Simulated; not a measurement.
**How much do the gradients of AlN with oxygen replacing N depend on the method?**

Cell: a supercell of AlN (wurtzite type, P6_3mc) built from a structure deposited in the COD, with the ions relaxed around the defect (PBE).

Space group P3m1 (No. 156); a = 6.2260, c = 9.9620 Å, γ = 120.00°.

```csv
site,Wyckoff,site symmetry,x,y,z
Al1,1a,3m.,0.0000,0.0000,0.9912
Al2,1a,3m.,0.0000,0.0000,0.4999
Al3,3d,.m.,0.9992,0.4996,0.9995
Al4,3d,.m.,0.0004,0.5002,0.5012
Al9,3d,.m.,0.1696,0.8304,0.2518
Al10,3d,.m.,0.1674,0.8325,0.7489
Al15,1c,3m.,0.6667,0.3333,0.2513
Al16,1c,3m.,0.6667,0.3333,0.7504
O,1a,3m.,0.0000,0.0000,0.1845
N18,1a,3m.,0.0000,0.0000,0.6915
N19,3d,.m.,0.9993,0.4996,0.1906
N20,3d,.m.,0.9988,0.4994,0.6913
N25,3d,.m.,0.1668,0.8332,0.4413
N26,3d,.m.,0.1672,0.8327,0.9404
N31,1c,3m.,0.6667,0.3333,0.4416
N32,1c,3m.,0.6667,0.3333,0.9412
```

One atom of each set is listed.

First run. The numbers come from a DFT calculation (PBE, plane waves and PAW, scalar-relativistic, collinear spin, 420 eV cutoff, Γ-centred 4×4×2 k-points, Fermi–Dirac smearing 0.01 eV). Start moments as typed (μB): 1 on each O, none on the rest.

```
site  V_zz (10²¹ V/m²)     η
 Al1              3.53  0.00
 Al2              0.38  0.00
 Al4              0.30  0.83
 Al9              2.41  0.16
Al15             0.021  0.03
Al16              0.52  0.00
   O             -0.10  0.00
 N18              0.15  0.00
 N19              0.57  0.23
 N20            -0.095  0.42
 N25              0.42  0.26
 N26              0.11  0.78
 N31             -0.14  0.00
 N32             -0.12  0.00
```

Second run. The same atoms and settings, except that the functional is r2SCAN and the cutoff is 500 eV.

(1) Given the first result, estimate the second.

## Answers

(1) 

| site | V_zz | η | change of V_zz |
| --- | --- | --- | --- |
| Al1 | 3.52 | 0.00 | -0.01 |
| Al2 | 0.37 | 0.00 | -0.01 |
| Al4 | 0.32 | 0.82 | +0.02 |
| Al9 | 2.42 | 0.17 | +0.01 |
| Al15 | 0.028 | 0.00 | +0.01 |
| Al16 | 0.53 | 0.00 | +0.01 |
| O | -0.14 | 0.00 | -0.04 |
| N18 | 0.15 | 0.00 | 0.00 |
| N19 | 0.62 | 0.21 | +0.05 |
| N20 | -0.10 | 0.46 | -0.01 |
| N25 | 0.45 | 0.23 | +0.03 |
| N26 | 0.11 | 0.65 | 0.00 |
| N31 | -0.16 | 0.00 | -0.02 |
| N32 | -0.13 | 0.00 | -0.01 |

The largest change of V_zz is on N19, from 0.57 to 0.62. The table leaves out 2 of the 16 sites, with |V_zz| up to 0.73; their tensors move by 0.01 at most along any direction. The statements above cover all sites.

The defect repeats with the cell of 32 atoms, so it feels its images: sites between two images don't show the values beside a lone defect, and zeros or small values of η there can come from the images' arrangement. Al and N carry a gradient in the pure host already, so the values there aren't the defect's effect alone. The defect cell has no gap above 0.1 eV on its mesh, so the values can hang on the smearing and the k-mesh. The start moments die out, and the run ends without spin.
For the first run: The centre was started off its lattice site, so that it could distort. The cell keeps the host's lattice, where the PBE pressure is 6 GPa.
For the second run: The program didn't check the stability of this electronic state in full, so a lower one may lie near. With these PAW files V_zz is typically within 2 to 3 % of all-electron values, but misses above 10 % occur on Al.

Run times: of two timed runs behind this (inputs of 32 atoms), the shorter needed 47 s of wall time and the longer 2.8 min, on 4 threads of Arm Neoverse V2 or Intel Xeon Platinum 8375C (Ice Lake). Launch command: `dft run input.yaml --threads 4 --pin off --max-ram 8192MiB --backend cpu --events-out ev --progress --plain --runs-dir out`. The machines were shared, so the times are rough. The program was a development build.
